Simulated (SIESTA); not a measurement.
The system is MnSe.

```xyz
2
Lattice="0.0000 2.7343 2.7343 2.7343 0.0000 2.7343 2.7343 2.7343 0.0000" Properties=species:S:1:pos:R:3 pbc="T T T"
Se    2.7343    2.7343    2.7343
Mn    0.0000    0.0000    0.0000
```

The cell is a database's computed one.

Base run:

- Program: SIESTA 5.4.2
- Functional: LDA
- Potentials or basis: PseudoDojo 0.4 standard (LDA files)
- Basis: DZP (energy shift 0.003 Ry; two zetas on semicore shells)
- Grid cutoff: 800 Ry
- Energy shift: 0.003 Ry
- k mesh: 8 × 8 × 8
- Occupations: fermi-dirac, width 0.05 eV
- Spin: collinear spin, ferromagnetic start
- Starting moments: [0.0, 4.0] μB

Its results: band gap on the k mesh none (metal or under the smearing width); pressure -8.4 GPa; net moment 4.67 μB per cell; site moments Se +0.12; Mn +4.56 μB.

**Question.** The run is repeated on the same cell with these changes: functional from LDA to PBEsol; potentials or basis from PseudoDojo 0.4 standard (LDA files) to PseudoDojo 0.4 standard (PBEsol files). What comes out?

**Answer.** Band gap on the k mesh none (metal or under the smearing width); pressure -5.3 GPa; net moment 4.74 μB per cell; site moments Se +0.08; Mn +4.66 μB.

Caveats: short orbitals over semicore shells can move pressures by several GPa; the basis of atomic orbitals isn't converged, which shifts pressures, moduli and gaps; a cell with one magnetic atom can't hold antiferromagnetic order, which such compounds often take; semilocal functionals often make such compounds metallic where correlation or magnetic order opens a gap, which also shifts bond lengths.

Not every run made on this cell is shown here.

Wall-clock times with 2 atoms in the input: PBEsol band structure, 53 s; LDA band structure, 58 s. They ran on one thread of Arm Neoverse V2. Launch command of the longer: `siesta MnSe.fdf > MnSe.out 2>&1`. Each time covers all that its run computed. The hosts were shared with other jobs.
